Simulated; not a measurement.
## Na₃B₂₀, one structure, two calculations

Cell: a computed structure from the Materials Project (it need not be an observed phase), taken as it stands.

Space group Cmmm (No. 65); a = 5.6753, b = 18.6306, c = 4.1263 Å.

```csv
site,Wyckoff,site symmetry,x,y,z
Na1,4i,m2m,0.5000,0.1360,0.0000
Na3,2a,mmm,0.0000,0.0000,0.0000
B4,4j,m2m,0.5000,0.7558,0.5000
B6,8q,..m,0.2291,0.7976,0.5000
B7,8n,m..,0.5000,0.3260,0.2078
B11,4l,mm2,0.5000,0.0000,0.2010
B13,8q,..m,0.6559,0.9531,0.5000
B17,8q,..m,0.8500,0.8847,0.5000
```

One atom of each set is listed; the run and its k-mesh use a cell of 23 atoms with edges of 9.74, 9.74, 4.13 Å.

First run. Level of theory: DFT, PBE, plane waves and PAW, scalar-relativistic, 420 eV cutoff, Γ-centred 6×6×7 k-points, Fermi–Dirac smearing 0.05 eV.

| site | V_zz (10²¹ V/m²) | η |
| --- | --- | --- |
| Na1 | 0.52 | 0.47 |
| Na3 | 0.80 | 0.43 |
| B4 | 1.54 | 0.19 |
| B6 | 0.67 | 0.36 |
| B7 | -1.50 | 0.10 |
| B11 | -1.46 | 0.12 |
| B13 | -1.12 | 0.18 |
| B17 | -1.62 | 0.56 |

Second run. The same atoms and settings, except that the functional is r2SCAN, the cutoff is 500 eV and the mesh is 6×6×8.

Problem. What does the second run give?

Solution. 

```
site   V_zz     η  change of V_zz
 Na1   0.56  0.47           +0.04
 Na3   0.87  0.45           +0.07
  B4   1.57  0.22           +0.03
  B6   0.68  0.38           +0.01
  B7  -1.51  0.09           -0.01
 B11  -1.47  0.13           -0.01
 B13  -1.12  0.20            0.00
 B17  -1.65  0.52           -0.03
```

The largest change of V_zz is on Na3, from 0.80 to 0.87.

Timing: of two timed runs behind this (inputs of 23 atoms), the shorter needed 71 s of wall time and the longer 2.7 min, on one thread of Arm Neoverse V2. Launch command: `dft run input.yaml --threads 1 --pin off --max-ram 2560MiB --backend cpu --events-out ev --progress --plain --runs-dir out`. The hosts were shared, and the program was a development build.
